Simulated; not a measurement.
YCuO2 (R-3m) from a database structure, relaxed with r2SCAN, was run in a plane-wave code under altered settings. All numbers are computed, without spin polarisation but where a row says otherwise.

```yaml
crystal:
  lattice:
    - [1.76662, 1.01996, 5.66498]
    - [-1.76662, 1.01996, 5.66498]
    - [0.00000, -2.03991, 5.66498]
  atoms:
    - { symbol: Y, position: [0.50000, 0.50000, 0.50000] }
    - { symbol: Cu, position: [0.00000, 0.00000, 0.00000] }
    - { symbol: O, position: [0.10641, 0.10641, 0.10641] }
    - { symbol: O, position: [0.89359, 0.89359, 0.89359] }
```

The base run's other keys:
```yaml
kpoints:
  mp_grid: { grid: [4, 4, 4] }
hamiltonian:
  xc: hse06
scf:
  occupations: { method: fixed }
  n_extra_bands: 5
```

It takes 15 iterations with 1189 plane waves at 420 eV and 13 k points, and leaves a mean stress of +0.36 GPa. The gap over this mesh is 4.013 eV. It ran on 4 threads of AMD EPYC 7R43 64-Core Processor (Zen 3), with other jobs on the host.

Outcomes, with energy and stress as changes against the base:
```csv
setting,outcome,ΔF (meV/atom),Δ mean stress (GPa),gap on the mesh (eV),iterations,wall time
"PBE hybrid, exx coeff 1.0, omega 0.2078 1/Å",converged,–,-5.0,8.749,28,31 s
"PBE hybrid, exx coeff 0.4, omega 0.3 1/Å",converged,–,-1.1,4.470,21,27 s
"PBE hybrid, exx coeff 0.1, unscreened",converged,–,+1.3,3.515,14,23 s
scf.occupations: fermi_dirac 0.2,converged,0.0,0.0,4.012,15,26 s
```
A dash marks a value that wasn't obtained or can't be compared. Stress is positive in compression. The base took 28 s.

- PBE hybrid, exx coeff 1.0, omega 0.2078 1/Å. That is 100 % exact exchange, screened with ω = 0.2078 1/Å, against HSE06's 25 % screened at 0.208 1/Å. The mean stress moves by -5.0 GPa and the gap on the mesh by +4.736 eV (to 8.749). Totals of different functionals aren't comparable.
- PBE hybrid, exx coeff 0.4, omega 0.3 1/Å. That is 40 % exact exchange, screened with ω = 0.3 1/Å, against HSE06's 25 % screened at 0.208 1/Å. The mean stress moves by -1.1 GPa and the gap on the mesh by +0.457 eV (to 4.470). Totals of different functionals aren't comparable.
- PBE hybrid, exx coeff 0.1, unscreened. That is 10 % exact exchange, at all ranges, against HSE06's 25 % screened at 0.208 1/Å. The mean stress moves by +1.3 GPa and the gap on the mesh by -0.497 eV (to 3.515). Totals of different functionals aren't comparable.

Within 1 meV an atom, 0.1 GPa and 0.005 eV of the base stay: scf.occupations: fermi_dirac 0.2.

The stress of a hybrid is loosely converged in these runs.

The meshes of the hybrids are coarse, so their gaps aren't converged to the digits shown.
